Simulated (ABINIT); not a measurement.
Runs of ABINIT 10.8.3 (patched build) on In2Au. Symmetry: Fm-3m, No. 225, cubic system. The conventional cell has a = 6.502 Å, b = 6.502 Å, c = 6.502 Å, α = 90.00°, β = 90.00°, γ = 90.00°. Around Au (site symmetry m-3m) lie 8 In at 2.82 Å. In (site symmetry -43m) is surrounded by 4 Au at 2.82 Å. 

```csv
task,level,potentials or basis,cell,k mesh,cutoff (eV),smearing,cell freedom (optcell),optimiser (ionmov),cutoff smearing ecutsm (Ha),force stop (Ha/bohr),stop of the response cycle (tolvrs),gap on the mesh (eV),pressure (GPa),relaxed volume (Å³/atom)
relaxation of cell and atoms,PBEsol,PseudoDojo NC SR PBEsol v0.4.1 standard,relaxed,5 × 5 × 5,1034,fermi-dirac 0.05 eV,2,2,0.5,2e-05,-,none,0.0,23.42
relaxation of cell and atoms,LDA,PseudoDojo NC SR LDA v0.4.1 standard,relaxed,5 × 5 × 5,952,fermi-dirac 0.05 eV,2,2,0.5,2e-05,-,none,0.0,(a)
phonons,LDA,PseudoDojo NC SR LDA v0.4.1 standard,as given,8 × 8 × 8,952,fermi-dirac 0.2 eV,-,-,-,-,1e-10,none,-1.3,-
single point,LDA,PseudoDojo NC SR LDA v0.4.1 standard,as given,5 × 5 × 5,952,fermi-dirac 0.05 eV,-,-,-,-,-,none,-1.2,-
optical spectrum,LDA,PseudoDojo NC SR LDA v0.4.1 standard,as given,"8 × 8 × 8, with 4 shifts",952,fermi-dirac 0.1 eV,-,-,-,-,-,-,-1.3,-
```

Alike in all rows: no spin polarisation.

Estimate the missing entries.

(a) 22.57.

Caveats: the intraband (Drude) term is left out (some runs); spectra need much finer meshes, so this one isn't converged (some runs).

A k mesh can miss the band edges, and the runs leave out spin-orbit coupling on Au, In.

A gap of «none» marks a metal or a gap under the smearing width.

Not every run made on this cell is shown here.

Cost: 5 timed runs behind this took 20 s to 8 min of wall time each (median 2.1 min), on 4 MPI ranks of various Arm Neoverse and Intel Xeon processors. For example: LDA single point (3 atoms), 20 s; PBEsol cell relaxation (3 atoms), 71 s; LDA cell relaxation (3 atoms), 2.1 min; LDA phonon run, 8 min. The times give a sense of scale, and aren't a controlled comparison. The hosts were shared with other jobs, which can slow a run.
